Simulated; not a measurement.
EuNiGe3:

```
Eu Ge Ni
1.0
    -2.16576    2.16576    4.90648
     2.16576   -2.16576    4.90648
     2.16576    2.16576   -4.90648
Eu Ge Ni
1 3 1
Cartesian
  0.0000 0.0000 0.0160
  0.0000 0.0000 5.7228
  0.0000 2.1658 2.4275
  2.1658 0.0000 2.4275
  0.0000 0.0000 3.3947
```

The cell is a database's computed one.

Base run:

| Item | Value |
| --- | --- |
| Program | unnamed code |
| Functional | PBEsol |
| Potentials or basis | built-in PAW |
| Cutoff | 420 eV (not typed: the program's choice for these potentials) |
| k mesh | 9 × 9 × 9 |
| Occupations | fermi-dirac, width 0.05 eV |
| Spin | collinear spin, random start |
| Starting moments | [5.52, 0.0, 0.0, 0.0, -0.16] μB |

Its results: band gap on the k mesh none (metal or under the smearing width); pressure -2.7 GPa; largest force 0.171 eV/Å.

Q: The run is repeated on the same cell with these changes: spin from collinear spin, random start to no spin polarisation. What comes out?

A: Band gap on the k mesh none (metal or under the smearing width); pressure -5.5 GPa; largest force 0.280 eV/Å.

Caveats: without U or exact exchange the f levels are misplaced, which can close gaps and shift moments and volumes; the PAW data sets come from PBE, with cores solved anew for the run's functional, which leaves a small shift of forces and pressure; spin-orbit coupling is left out, which moves the levels of the heavy elements (some runs).

Cost: of two timed runs behind this (PBEsol single point; inputs of 5 atoms), the shorter needed 11 s of wall time and the longer 41 s, on 2 threads of Intel Xeon 6975P-C (Granite Rapids). Launch command: `dft run input.yaml --threads 2 --pin off --max-ram 5632MiB --backend cpu --events-out ev --progress --plain --runs-dir out`. The hosts were shared, so the times are rough. The program was a development build.
